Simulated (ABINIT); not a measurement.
# WCl6 (R-3) in ABINIT: single point with PBE

Aim: the single point of WCl6 with PBE.

Program: ABINIT 10.8.3 (patched build). These are calculated values, not measurements. Logs are shortened: lines on timing, memory, paths and dates and some standing lists are left out, and cuts for length are marked. The log counts tension as positive stress, the text compression.

## (1) The undisturbed crystal

The structure is trigonal, space group R-3 (No. 148). Conventional cell: a = 6.088 Å, b = 6.088 Å, c = 16.680 Å, α = 90.00°, β = 90.00°, γ = 120.00°. W (site symmetry -3) has 6 Cl at 2.24 Å as nearest neighbours. Cl (site symmetry 1) is surrounded by 1 W at 2.24 Å.

## (2) Single point, PBE (atoms moved at random, drawn with an rms of 0.05 Å)

Contents of run.abi:

```
# Pseudopotentials
pp_dirpath "./"
pseudos "W.GGA_PBE-JTH.xml, Cl.GGA_PBE-JTH.xml"

# Structure
acell 12.430345146 12.430345146 12.430345146
rprim
     0.4627648111     0.2671773883     0.8452602989
    -0.4627648111     0.2671773883     0.8452602989
     0.0000000000    -0.5343547765     0.8452602989
ntypat 2
znucl 74 17
natom 7
typat 1 2 2 2 2 2 2
xred
    -0.0024030000     0.0047290000    -0.0050640000
     0.9245520000     0.2105050000     0.6239340000
     0.2198960000     0.6251290000     0.9158230000
     0.6248690000     0.9189010000     0.2192090000
     0.0728440000     0.7819600000     0.3771350000
     0.7894440000     0.3681230000     0.0876440000
     0.3769890000     0.0823870000     0.7883900000
chkprim 0
chksymtnons 0
tolsym 1.0e-6

# Plane-wave basis
ecut 25.0
pawecutdg 47.0
pawxcdev 0

# k points
kptopt 1
ngkpt 5 5 5
nshiftk 1
shiftk 0.0 0.0 0.0

# Exchange and correlation
ixc 11

# Bands and occupations
nband 34
occopt 3
tsmear 0.05 eV

# SCF cycle
nstep 100
tolvrs 1.0e-9

# Output
iomode 3
prtwf 0
prtden 0
prteig 0
prtebands 0
enunit 1
prtvol 2
```

Potentials or basis: JTH PAW PBE v2.0.

Run with:

```console
$ mpirun --bind-to none -np 4 abinit run.abi > log 2>&1
```

run.abo:

```text
.Version 10.8.3 of ABINIT
 Symmetries : space group P1 (#  1); Bravais aP (primitive triclinic)
================================================================================
 Values of the parameters that define the memory need of the present run
     intxc =       0    ionmov =       0      iscf =      17    lmnmax =      18
     lnmax =       6     mgfft =      60  mpssoang =       3    mqgrid =    3001
     natom =       7  nloc_mem =       2    nspden =       1   nspinor =       1
    nsppol =       1      nsym =       1    n1xccc =       1    ntypat =       2
    occopt =       3   xclevel =       2
       mpw =        7213          nfft =      216000          nkpt =          63
Pmy_natom=         2
 PAW method is used; the additional fine FFT grid is defined by:
   mgfftf=        80    nfftf =    512000
================================================================================
================================================================================

--------------------------------------------------------------------------------
------------- Echo of variables that govern the present computation ------------
--------------------------------------------------------------------------------
 -outvars: echo values of preprocessed input variables --------
            acell      1.2430345146E+01  1.2430345146E+01  1.2430345146E+01 Bohr
              amu      1.83850000E+02  3.54527000E+01
          chkprim           0
      chksymtnons           0
             ecut      2.50000000E+01 Hartree
           enunit           1
              ixc          11
         kptrlatt        5    0    0      0    5    0      0    0    5
          kptrlen      5.75232632E+01
            natom           7
            nband          34
            ngfft          60      60      60
          ngfftdg          80      80      80
             nkpt          63
            nstep         100
             nsym           1
           ntypat           2
           occopt           3
        pawecutdg      4.70000000E+01 Hartree
         pawxcdev           0
           prtden           0
        prtebands           0
           prteig           0
           prtvol           2
            prtwf           0
            rprim      4.6276481110E-01  2.6717738830E-01  8.4526029890E-01
                      -4.6276481110E-01  2.6717738830E-01  8.4526029890E-01
                       0.0000000000E+00 -5.3435477650E-01  8.4526029890E-01
          spgroup           1
           tolsym      1.00000000E-06
           tolvrs      1.00000000E-09
           tsmear      1.83746611E-03 Hartree
            typat      1  2  2  2  2  2  2
           useylm           1
           xangst     -2.1709807985E-02  2.1887334834E-02 -1.5223279991E-02
                       2.1735590665E+00 -1.9826016743E-01  9.7799899539E+00
                      -1.2335292512E+00 -1.7339412379E+00  9.7903148739E+00
                      -8.9503340740E-01  1.9426055355E+00  9.8021632339E+00
                      -2.1585491025E+00  1.7668390265E-01  6.8495808358E+00
                       1.2825011231E+00  1.7263103723E+00  6.9233731557E+00
                       8.9676848740E-01 -1.9637863730E+00  6.9375789557E+00
            xcart     -4.1025591338E-02  4.1361068462E-02 -2.8767829920E-02
                       4.1074313542E+00 -3.7465741812E-01  1.8481502527E+01
                      -2.3310324530E+00 -3.2766740581E+00  1.8501013798E+01
                      -1.6913680135E+00  3.6709924327E+00  1.8523403954E+01
                      -4.0790666331E+00  3.3388418687E-01  1.2943831857E+01
                       2.4235758789E+00  3.2622538120E+00  1.3083279132E+01
                       1.6946468395E+00 -3.7110184148E+00  1.3110124203E+01
             xred     -2.4030000000E-03  4.7290000000E-03 -5.0640000000E-03
                       9.2455200000E-01  2.1050500000E-01  6.2393400000E-01
                       2.1989600000E-01  6.2512900000E-01  9.1582300000E-01
                       6.2486900000E-01  9.1890100000E-01  2.1920900000E-01
                       7.2844000000E-02  7.8196000000E-01  3.7713500000E-01
                       7.8944400000E-01  3.6812300000E-01  8.7644000000E-02
                       3.7698900000E-01  8.2387000000E-02  7.8839000000E-01
            znucl       74.00000   17.00000

================================================================================

 chkinp: Checking input parameters for consistency.
[... 559 lines left out ...]
    2     -1.00663015604462     1.52980489466080    -0.89522853702512
    3      1.25394830181249     0.00919739086245    -0.47353615908621
    4     -0.70326633592894    -1.13198114610878    -0.72722381126972
    5      0.85697238599147    -1.09236173979599     0.60052465218960
    6     -1.70315240582651     0.05812566468945     0.71234061593696
    7      0.55923825820562     0.94490912734530     0.36866540438125
 frms,max,avg= 8.7620651E-01 1.7031524E+00  -1.045E-03  2.674E-03  5.437E-03 e/A
 length scales= 12.430345146000 12.430345146000 12.430345146000 bohr
              =  6.577855370459  6.577855370459  6.577855370459 angstroms
 Fermi (or HOMO) energy (eV) =   1.66482   Average Vxc (eV)=  -8.61327
 Eigenvalues (   eV  ) for nkpt=  63  k points:
 kpt#   1, nband= 34, wtk=  0.00800, kpt=  0.0000  0.0000  0.0000 (reduced coord)
 -74.05517  -38.22055  -38.20584  -38.19278  -14.02654  -13.08116  -12.94783  -12.63906
 -12.51579  -12.49140   -3.89882   -3.36084   -3.34710   -3.25075   -2.88015   -2.82129
  -2.03296   -1.98658   -1.91760   -0.66527   -0.14131   -0.01221    0.04379    0.38583
   0.40056    0.56023    0.58574    0.62158    2.54525    2.82007    2.86025    6.69707
   6.78190    8.22136
 kpt#   2, nband= 34, wtk=  0.01600, kpt=  0.2000  0.0000  0.0000 (reduced coord)
 -74.05517  -38.22056  -38.20585  -38.19280  -13.96591  -13.08829  -12.94714  -12.63608
 -12.59244  -12.50431   -3.82996   -3.38051   -3.29527   -3.22385   -2.91002   -2.86154
  -2.08412   -1.83866   -1.72381   -0.49700   -0.28208   -0.10337    0.05462    0.18535
   0.25129    0.39885    0.58146    0.66413    2.65915    2.74827    2.96181    6.59724
   6.77488    8.76383
 kpt#   3, nband= 34, wtk=  0.01600, kpt=  0.4000  0.0000  0.0000 (reduced coord)
 -74.05518  -38.22057  -38.20586  -38.19283  -13.85163  -13.09424  -12.93610  -12.76358
 -12.61917  -12.52200   -3.76261   -3.43822   -3.29604   -3.08365   -2.76853   -2.68861
  -2.27693   -1.80059   -1.48358   -0.73099   -0.50853   -0.09028   -0.04674    0.11168
   0.26501    0.44691    0.51593    0.62572    2.56773    2.74304    3.17306    6.48588
[... 346 lines left out ...]
  -1.89245   -1.74288   -1.52868   -0.85874   -0.61306   -0.52874   -0.20088   -0.11563
   0.20402    0.42583    0.55666    0.66719    2.66518    2.96129    3.19938    6.42922
   6.56259    9.58300
 kpt#  62, nband= 34, wtk=  0.01600, kpt= -0.4000 -0.2000  0.4000 (reduced coord)
 -74.05518  -38.22060  -38.20587  -38.19281  -13.75436  -13.16663  -12.92028  -12.74436
 -12.64160  -12.59786   -3.53380   -3.49903   -3.37576   -2.94005   -2.85253   -2.63721
  -1.92412   -1.68965   -1.51064   -0.80451   -0.61390   -0.39989   -0.26338   -0.12643
   0.12667    0.48187    0.56375    0.63047    2.77997    2.88006    3.20973    6.40166
   6.58660    9.65741
 kpt#  63, nband= 34, wtk=  0.01600, kpt= -0.2000 -0.2000  0.4000 (reduced coord)
 -74.05518  -38.22060  -38.20586  -38.19281  -13.77346  -13.15972  -12.95348  -12.72830
 -12.63602  -12.56175   -3.62421   -3.47946   -3.33520   -2.96770   -2.81681   -2.69187
  -2.13801   -1.68661   -1.49123   -0.71278   -0.56126   -0.31892   -0.16786   -0.06606
   0.21257    0.45217    0.55415    0.60672    2.62765    2.94945    3.15688    6.51148
   6.57353    9.35620
 Total charge density [el/Bohr^3]
)     Maximum=    1.5572E+00  at reduced coord.    0.0000    0.0000    0.0000
)Next maximum=    1.5513E+00  at reduced coord.    0.0000    0.0125    0.9875
)     Minimum=   -4.0081E-01  at reduced coord.    0.9250    0.2125    0.6250
)Next minimum=   -3.9877E-01  at reduced coord.    0.3750    0.0875    0.7875
   Integrated=    5.6000E+01

--- !EnergyTerms
iteration_state     : {dtset: 1, }
comment             : Components of total free energy in Hartree
kinetic             :  4.56302959896093E+01
hartree             :  4.92553466620234E+01
xc                  : -3.57225246072495E+01
Ewald energy        : -1.00757587942232E+02
psp_core            :  3.50125650760093E+00
local_psp           : -1.43171862025303E+02
PAW spherical_terms :  2.12849749016748E+01
internal            : -1.59980100513876E+02
'-kT*entropy'       : -3.75366269744609E-10
total_energy        : -1.59980100514252E+02
total_energy_eV     : -4.35328030676416E+03
...

--- !EnergyTermsDC
iteration_state     : {dtset: 1, }
comment             : '"Double-counting" decomposition of free energy'
band_energy         : -2.13637350812244E+01
Ewald energy        : -1.00757587942232E+02
psp_core            :  3.50125650760093E+00
xc_dc               : -5.13734162497413E+01
PAW spherical_terms :  1.00133837989605E+01
internal            : -1.59980098966636E+02
'-kT*entropy'       : -3.75366269744609E-10
total_energy_dc     : -1.59980098967012E+02
total_energy_dc_eV  : -4.35328026466162E+03
...

--- !EnergyTermsWithPAWCore
iteration_state     : {dtset: 1, }
comment             : 'Components of total free energy, including PAW core contributions'
Total energy        : -1.89121341790109E+04
Total energy DC     : -1.89121341774637E+04
Total energy (eV)   : -5.14625387880884E+05
Total energy DC (eV): -5.14625387838782E+05
...

 Cartesian components of stress tensor (hartree/bohr^3)
  sigma(1 1)= -2.88544429E-04  sigma(3 2)=  2.00517621E-05
  sigma(2 2)= -2.70215702E-04  sigma(3 1)= -4.82689224E-06
  sigma(3 3)= -2.12253667E-04  sigma(2 1)=  2.19191932E-05

-Cartesian components of stress tensor (GPa)         [Pressure=  7.5613E+00 GPa]
- sigma(1 1)= -8.48927018E+00  sigma(3 2)=  5.89943210E-01
- sigma(2 2)= -7.95002041E+00  sigma(3 1)= -1.42012073E-01
- sigma(3 3)= -6.24471848E+00  sigma(2 1)=  6.44884927E-01

== END DATASET(S) ==============================================================
================================================================================

 -outvars: echo values of variables after computation  --------
            acell      1.2430345146E+01  1.2430345146E+01  1.2430345146E+01 Bohr
           etotal     -1.5998009897E+02
            fcart      1.4446909425E-02 -6.1781683824E-03  8.0599216432E-03
                      -1.9575839805E-02  2.9749968617E-02 -1.7409423237E-02
                       2.4385411993E-02  1.7886077530E-04 -9.2088121308E-03
                      -1.3676352779E-02 -2.2013528450E-02 -1.4142251498E-02
                       1.6665459548E-02 -2.1243053667E-02  1.1678345140E-02
                      -3.3121040990E-02  1.1303642094E-03  1.3852819430E-02
                       1.0875452608E-02  1.8375556898E-02  7.1694006528E-03
            rprim      4.6276481110E-01  2.6717738830E-01  8.4526029890E-01
                      -4.6276481110E-01  2.6717738830E-01  8.4526029890E-01
                       0.0000000000E+00 -5.3435477650E-01  8.4526029890E-01
           strten     -2.8854442857E-04 -2.7021570155E-04 -2.1225366691E-04
                       2.0051762128E-05 -4.8268922418E-06  2.1919193155E-05
           xangst     -2.1709807985E-02  2.1887334834E-02 -1.5223279991E-02
                       2.1735590665E+00 -1.9826016743E-01  9.7799899539E+00
                      -1.2335292512E+00 -1.7339412379E+00  9.7903148739E+00
                      -8.9503340740E-01  1.9426055355E+00  9.8021632339E+00
                      -2.1585491025E+00  1.7668390265E-01  6.8495808358E+00
                       1.2825011231E+00  1.7263103723E+00  6.9233731557E+00
                       8.9676848740E-01 -1.9637863730E+00  6.9375789557E+00
             xred     -2.4030000000E-03  4.7290000000E-03 -5.0640000000E-03
                       9.2455200000E-01  2.1050500000E-01  6.2393400000E-01
                       2.1989600000E-01  6.2512900000E-01  9.1582300000E-01
                       6.2486900000E-01  9.1890100000E-01  2.1920900000E-01
                       7.2844000000E-02  7.8196000000E-01  3.7713500000E-01
                       7.8944400000E-01  3.6812300000E-01  8.7644000000E-02
                       3.7698900000E-01  8.2387000000E-02  7.8839000000E-01
 Calculation completed.
```

It took 5.5 min on 4 MPI ranks of Arm Neoverse V2, shared host; peak memory 1.3 GiB.

What came out:

- Free energy: -4353.2803 eV
- Pressure: 7.6 GPa
- Largest force: 2.038 eV/Å
- Band gap on the k mesh: 1.80 eV, indirect (least direct gap 1.90 eV)

Forces in eV/Å, atoms in the order of the input:
```
W    0.743 -0.318  0.414
Cl  -1.007  1.530 -0.895
Cl   1.254  0.009 -0.474
Cl  -0.703 -1.132 -0.727
Cl   0.857 -1.092  0.601
Cl  -1.703  0.058  0.712
Cl   0.559  0.945  0.369
```

Stress tensor (GPa, compression positive):
```
 8.49 -0.64  0.14
-0.64  7.95 -0.59
 0.14 -0.59  6.24
```

Caveat: spin-orbit coupling is left out, which moves the levels of the heavy elements; an odd mesh through Γ misses points on the zone boundary, where band edges often lie; the atomic spheres overlap.
